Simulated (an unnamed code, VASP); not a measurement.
## One calculation of Al3Cu, two programs

```xyz
4
Lattice="2.7557 0.0069 0.0121 0.0069 2.8283 0.0047 0.0328 0.0127 7.5882" Properties=species:S:1:pos:R:3 pbc="T T T"
Al   -0.0469   -0.0567    3.7698
Al    1.3422    1.3919    1.8161
Al    1.3408    1.5361    5.8290
Cu    0.0265    0.0366    0.0501
```

Change from the starting cell: kmesh displaced: [1, 1, 1] Gamma-centred.

Alike in both runs: task single point; functional PBEsol; k mesh 1 × 1 × 1; occupations gaussian, width 0.1 eV; no spin polarisation.

|  | VASP | unnamed code |
| --- | --- | --- |
| version | VASP 6.6.1 | unnamed code |
| potentials or method | VASP PAW PBE potentials, release 64 (Al, Cu) | scalar-relativistic, plane waves, PAW |
| plane-wave cutoff (eV) | 520 | 420 |
| valence electrons in the cell | 20 | 28 |

VASP gave:

| Item | Value |
| --- | --- |
| gap on the k mesh at the Fermi level (eV) | 2.92 |
| least direct gap on the mesh (eV) | 2.92 |
| pressure (GPa) | -15.3 |
| largest component of the traceless stress (GPa) | 173.92 |
| rms of the force components (eV/Å) | 2.764 |

Task: Which values does the unnamed code return?

Result: gap on the k mesh at the Fermi level (eV): 2.88; least direct gap on the mesh (eV): 2.88; pressure (GPa): -14.9; largest component of the traceless stress (GPa): 173.37; rms of the force components (eV/Å): 2.763.

Atom by atom the forces differ by 0.004 eV/Å (rms over components). The two sets of potentials don't hold the same shells in valence.

Caveats: the k mesh is coarse (spacing up to 2.28 Å⁻¹), so the values aren't converged; so large a pressure means that the cell lies far from this level's equilibrium, or that cutoff or potentials fall short (VASP); the potentials were made for another functional, which shifts forces and pressure (VASP); an odd mesh through Γ misses points on the zone boundary, where band edges often lie.

Time and hardware:

|  | VASP | unnamed code |
| --- | --- | --- |
| wall time | not given | 1.7 s |
| run on | 1 core | 1 thread |
| processor | Intel Xeon 6975P-C (Granite Rapids) | Intel Xeon Platinum 8259CL (Skylake/Cascade Lake) |
| launch command | `mpirun -np 1 vasp_gam > vasp.out` | `dft run input.yaml --threads 1 --pin off --max-ram 2560MiB --backend cpu --events-out ev --progress --plain --runs-dir out` |

Each run was timed once on a shared host, so it is rough. A run may also have computed things that aren't shown. The unnamed code was a development build.
